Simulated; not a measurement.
# LaRuSi: the cost of one run

Computed with an electronic-structure code (DFT r²SCAN, scalar-relativistic, plane waves, PAW (the target; the first runs use scalar-relativistic PBE), unless a step's input says otherwise).

1 further run of the same task is left out (set aside as unsound or not needed).

### Step 1. The system as given

It takes space group P4/nmm (No. 129, tetragonal). Conventional cell: a = 4.225 Å, b = 4.225 Å, c = 7.102 Å, α = 90.00°, β = 90.00°, γ = 90.00°. Around La (site symmetry 4mm) lie 4 Ru at 3.11 Å and 6 Si at 3.16 to 3.58 Å. Si (site symmetry 4mm) has 4 Ru at 2.45 Å and 6 La at 3.16 to 3.58 Å as nearest neighbours. Ru (site symmetry -4m2) has 4 Si at 2.45 Å as nearest neighbours.

As a file:

```cif
data_structure
_symmetry_space_group_name_H-M 'P 1'
_symmetry_Int_Tables_number 1
_cell_length_a 4.2250
_cell_length_b 4.2250
_cell_length_c 7.1015
_cell_angle_alpha 90.000
_cell_angle_beta 90.000
_cell_angle_gamma 90.000
_cell_volume 126.77
loop_
_atom_site_label
_atom_site_type_symbol
_atom_site_fract_x
_atom_site_fract_y
_atom_site_fract_z
_atom_site_occupancy
La1 La 0.50000 0.00000 0.67900 1
La2 La 0.00000 0.50000 0.32100 1
Si1 Si 0.50000 0.00000 0.17500 1
Si2 Si 0.00000 0.50000 0.82500 1
Ru1 Ru 0.00000 0.00000 0.00000 1
Ru2 Ru 0.50000 0.50000 0.00000 1
```

### Step 2. Relaxing cell and atoms (PBE, 6×6×4 mesh)

input.yaml

```yaml
crystal:
  lattice:
    - [4.224990136, 0.0, 0.0]
    - [0.0, 4.224990136, 0.0]
    - [0.0, 0.0, 7.1015151229]
  atoms:
    - { symbol: La, position: [0.5, 0.0, 0.679] }
    - { symbol: La, position: [0.0, 0.5, 0.321] }
    - { symbol: Si, position: [0.5, 0.0, 0.175] }
    - { symbol: Si, position: [0.0, 0.5, 0.825] }
    - { symbol: Ru, position: [0.0, 0.0, 0.0] }
    - { symbol: Ru, position: [0.5, 0.5, 0.0] }
basis:
  ecutwfc: 420
  ecutrho_ratio: 4
kpoints:
  mp_grid: { grid: [6, 6, 4] }
hamiltonian:
  xc: pbe
scf:
  occupations: { method: gaussian, width: 0.05 }
output:
  forces: true
  stress: true
  eigenvalues: true
relax:
  f_tol: 0.03
  max_steps: 60
  cell: { stress_tol: 0.3 }
```

Started as:

```console
$ dft run input.yaml --threads 4 --pin off --max-ram 8192MiB --backend cpu --events-out ev --progress --plain --runs-dir out
```

What time and memory should one allow on 4 threads of Arm Neoverse V2, shared host?

About 11 s, with a peak of 0.56 GiB.
